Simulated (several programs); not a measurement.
**Many methods on one cell: AgI (Fm-3m)**

A 2-atom cell of AgI (Fm-3m) from a materials database, relaxed with r2SCAN in the unnamed code, was computed with several methods. Space group Fm-3m (No. 225), cubic; a = 6.125 Å in the conventional setting, 28.72 Å³ an atom. Ag has 6 I at 3.06 Å; I has 6 Ag at 3.06 Å. The values are computed, spin-unpolarised, and not measurements.

```
Ag I
1.0
     0.00000    3.06256    3.06256
     3.06256    0.00000    3.06256
     3.06256    3.06256    0.00000
Ag I
1 1
Cartesian
  0.0000 0.0000 0.0000
  3.0626 3.0626 3.0626
```

Gaps and times are for a single point on this cell; volume and bulk modulus come from each method's own relaxation or energy curve at fixed shape. Times are rough, from shared hosts (Arm Neoverse N1; Arm Neoverse V1). PM6 (MOPAC), PM7 (MOPAC), GFN1-xTB (tblite), GFN2-xTB (tblite) treat a cluster of cells at its zone centre, which samples few k points: where these miss a band edge, the gap comes out too large for that reason alone. Gaps from k meshes are read at a limited set of points (mesh, symmetry points, PBE's band edges), so each method's own least gap may be somewhat smaller. xTB and the PM methods were fitted mostly to molecules, and can miss a solid's gap by electronvolts. Minimal bases can be far off for gaps. Times of the plane-wave ladder aren't listed, since it ran on unlike processors and cards. GLLB-SC's gap includes the derivative discontinuity. d marks a direct gap, i an indirect one (no mark: not told apart), a dash a value that wasn't computed or didn't pass its checks.

```
                              method              kind  gap (eV)  own volume (Å³/atom)  bulk modulus (GPa)  atoms computed  processor time
                              PBEsol         semilocal         –                 26.83                   –               2               –
light PBE (260 eV and a coarse mesh)  light plane-wave    0.73 i                     –                   –               2          0.97 s
                                 PBE         semilocal    0.68 i                 29.22                  35               2               –
                   GFN1-xTB (tblite)     tight binding      1.67                 29.27                  60         cluster               –
                                 LDA         semilocal    0.46 i                 25.70                   –               2               –
                   GFN2-xTB (tblite)     tight binding      2.12                 29.02                  43         cluster               –
                              r2SCAN         semilocal    1.19 i                 28.72                  39               2               –
                      PBE/SZV (CP2K)       small basis    1.22 i                     –                   –               2               –
              PBE/single zeta (GPAW)       small basis    0.77 i                     –                   –               2               –
                      GLLB-SC (GPAW)   model potential      1.23                     –                   –               2               –
                     PBE/DZVP (CP2K)       small basis    0.73 i                 29.86                  34               2               –
                             PBE+SOC         semilocal    0.44 i                     –                   –               2               –
                         PM7 (MOPAC)    semi-empirical      6.88                     –                   –         cluster               –
                         PM6 (MOPAC)    semi-empirical      2.11                     –                   –         cluster               –
                               HSE06            hybrid    1.82 i                 29.38                   –               2               –
                                PBE0            hybrid    2.49 i                     –                   –               2               –
                            DDH-PBE0            hybrid    1.62 i                     –                   –               2               –
                             r2SCANh            hybrid    1.85 i                     –                   –               2               –
                             r2SCAN0            hybrid    2.86 i                     –                   –               2               –
                           HSE06+SOC            hybrid    1.53 i                     –                   –               2               –
```

Against HSE06 (1.82 eV) and with closed or daggered gaps left aside, the nearest gap at the points sampled is that of r2SCANh (+0.03 eV) and the farthest that of PM7 (MOPAC) (+5.06 eV). HSE06 is only a yardstick of convenience, and nearness to it can be luck.

Volumes against r2SCAN's: PBEsol -6.6 %, PBE +1.7 %, GFN1-xTB (tblite) +1.9 %, LDA -10.5 %, GFN2-xTB (tblite) +1.0 %, PBE/DZVP (CP2K) +3.9 %, HSE06 +2.3 %.

Only the rows marked +SOC include spin-orbit coupling.
